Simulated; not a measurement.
# Gd2Mo2C3

**The experiment.** The Crystallography Open Database holds a measured cell of monoclinic Gd2Mo2C3 (space group C2/m) at 293 K (2005): axes, shortest first, 3.357, 5.756, 11.870 Å, 15.07 Å³/atom.

Computed with an electronic-structure code (plane waves, PAW, 420 eV cutoff): PBE, scalar-relativistic, collinear spin, 10×10×6 k-mesh, Gaussian smearing of 0.05 eV. The datasets are the program's generated set soft_2.

Space group C2/m (No. 12). a = 11.886 Å, b = 3.367 Å, c = 5.776 Å, α = 90.00°, β = 113.37°, γ = 90.00°
| atom | site | symmetry | x | y | z |
| --- | --- | --- | --- | --- | --- |
| Gd | 4i | m | 0.3913 | 0.0000 | 0.1795 |
| Mo | 4i | m | 0.1584 | 0.0000 | 0.3246 |
| C | 4i | m | 0.2497 | 0.0000 | 0.7310 |
| C | 2a | 2/m | 0.0000 | 0.0000 | 0.0000 |

The chain of runs began from a measured cell (COD), expanded in volume.

Magnetic state: ferromagnetic, site spin moments Gd 6.85 μB.

The cell above was scaled in volume, and shape and atoms were relaxed at each volume within its symmetry. Energies are counted from the cell above.

The cell is relaxed to zero pressure at this level.

```json
{"V (Å³/atom)": "14.321", "ΔE (meV/atom)": "22.97", "P from the stress (GPa)": "9.28"}
{"V (Å³/atom)": "14.548", "ΔE (meV/atom)": "11.82", "P from the stress (GPa)": "6.48"}
{"V (Å³/atom)": "14.851", "ΔE (meV/atom)": "2.84", "P from the stress (GPa)": "3.07"}
{"V (Å³/atom)": "15.154", "ΔE (meV/atom)": "0.00", "P from the stress (GPa)": "0.00"}
{"V (Å³/atom)": "15.457", "ΔE (meV/atom)": "2.68", "P from the stress (GPa)": "-2.78"}
{"V (Å³/atom)": "15.761", "ΔE (meV/atom)": "10.34", "P from the stress (GPa)": "-5.26"}
{"V (Å³/atom)": "16.215", "ΔE (meV/atom)": "30.00", "P from the stress (GPa)": "-8.49"}
{"V (Å³/atom)": "16.670", "ΔE (meV/atom)": "58.01", "P from the stress (GPa)": "-11.15"}
```

Q: Do the energies and the pressures agree? Compare −ΔE/ΔV between neighbouring points (1 meV/Å³ = 0.1602 GPa) with the mean of their pressures.

A: 
| interval (Å³/atom) | −ΔE/ΔV (GPa) | mean P (GPa) |
| --- | --- | --- |
| 14.32 to 14.55 | 7.9 | 7.9 |
| 14.55 to 14.85 | 4.7 | 4.8 |
| 14.85 to 15.15 | 1.5 | 1.5 |
| 15.15 to 15.46 | -1.4 | -1.4 |
| 15.46 to 15.76 | -4.0 | -4.0 |
| 15.76 to 16.22 | -6.9 | -6.9 |
| 16.22 to 16.67 | -9.9 | -9.8 |
They differ by 0.06 GPa at most.

Q: What do the two routes give for V0, B0 and B0′?

A: A third-order Birch–Murnaghan fit of the energies: V0 = 15.15 Å³/atom, B0 = 146 GPa, B0′ = 4.5. A polynomial of P in ln V, with B = −dP/d ln V at P = 0: V0 = 15.15 Å³/atom, B0 = 146 GPa, B0′ = 4.3.

B0·V0 = 145.7 GPa × 15.15 Å³ = 13.78 eV/atom sets the scale: near the minimum ΔE ≈ ½ B0 V0 x², with x = V/V0 − 1, and a pressure of 1.5 GPa squeezes the volume by about 1 %. At the ends of the curve: x = −5.5 % predicts 20.7 meV/atom and the run gives 23.0; x = +10.0 % predicts 69.1 meV/atom and the run gives 58.0. Compression costs more and expansion less than the parabola says, since the crystal stiffens as it shrinks; B0′ measures that.

**Against experiment.** PBE gives 3.367, 5.776, 11.886 Å and 15.15 Å³/atom, +0.6 % in volume (+0.2 % in length) from the database's cell. Agreement this close is partly luck: the calculation is for a static lattice, the crystal has zero-point motion and thermal expansion.

Without a U the 4f levels of Gd lie too near the Fermi level, so their share of the states there, and what hangs on it, is overstated. No spin–orbit coupling, a notable omission for heavy elements. The run wasn't fully tested for a lower electronic state. Site moments are of spin, integrated over atomic spheres. The run is a metal.

Timing: 8 of the runs behind this (inputs of 7 atoms) needed 81 s to 2.1 min of wall time each (median 1.7 min), on 4 threads of Intel Xeon Platinum 8559C (Emerald Rapids). Launch command: `dft run input.yaml --threads 4 --pin off --max-ram 8192MiB --backend cpu --events-out ev --progress --plain --runs-dir out`. The hosts were shared with other jobs. The program was a development build.
